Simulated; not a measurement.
**All-electron card of InHg**

```yaml
crystal:
  lattice:
    - [1.78600, 1.03115, 4.38933]
    - [-1.78600, 1.03115, 4.38933]
    - [0.00000, -2.06230, 4.38933]
  atoms:
    - { symbol: In, position: [0.50000, 0.50000, 0.50000] }
    - { symbol: Hg, position: [0.00000, 0.00000, 0.00000] }
```

Atoms are numbered in the order listed.

The cell is COD entry 2106113, as deposited and not checked against the literature; nothing was relaxed.

Spin–orbit coupling is left out, though it moves levels of the heavy atoms by tenths of an eV or more.

All numbers are computed: DFT, PBEsol, all-electron LAPW, scalar-relativistic; DFT, PBEsol, PAW with the program's default frozen-core files, scalar-relativistic.

For LAPW: a Γ-centred 11×11×11 k mesh, Fermi–Dirac smearing of 0.05 eV, basis error target 1 meV/atom, no spin polarisation. PAW takes a cutoff of 420 eV at this cell (files made with PBE, cores remade for this functional). The runs share mesh, smearing and spin set-up. Values come from LAPW unless marked.

```json
{"Pressure at this cell": "0.53 GPa", "Band gap": "none: with an odd electron count and no spin polarisation the bands can't all be full, a metal in this set-up (spin order or a larger cell could open a gap)", "Stress xx, yy, zz (compression positive)": "0.62, 0.62, 0.36 GPa", "Density of states at the Fermi level (0.2 eV bin)": "0.80 states/eV per cell", "Löwdin charges (with 0.15 e of the cell spilling out of the atomic basis, so their sizes and signs hang on that basis)": "In1 -0.82, Hg2 0.96 e", "Bader charges (from the PAW run)": "In1 +0.40, Hg2 -0.40 e", "Volume per atom": "163.7 bohr³"}
```

Of two timed runs behind this (inputs of 2 atoms), the shorter took 21 s of wall time and the longer 62 s, on one thread of Arm Neoverse V2. Launch command: `dft run input.yaml --threads 1 --pin off --max-ram 3072MiB --backend cpu --events-out ev --progress --plain --runs-dir out`. The hosts were shared, and the program was a development build.
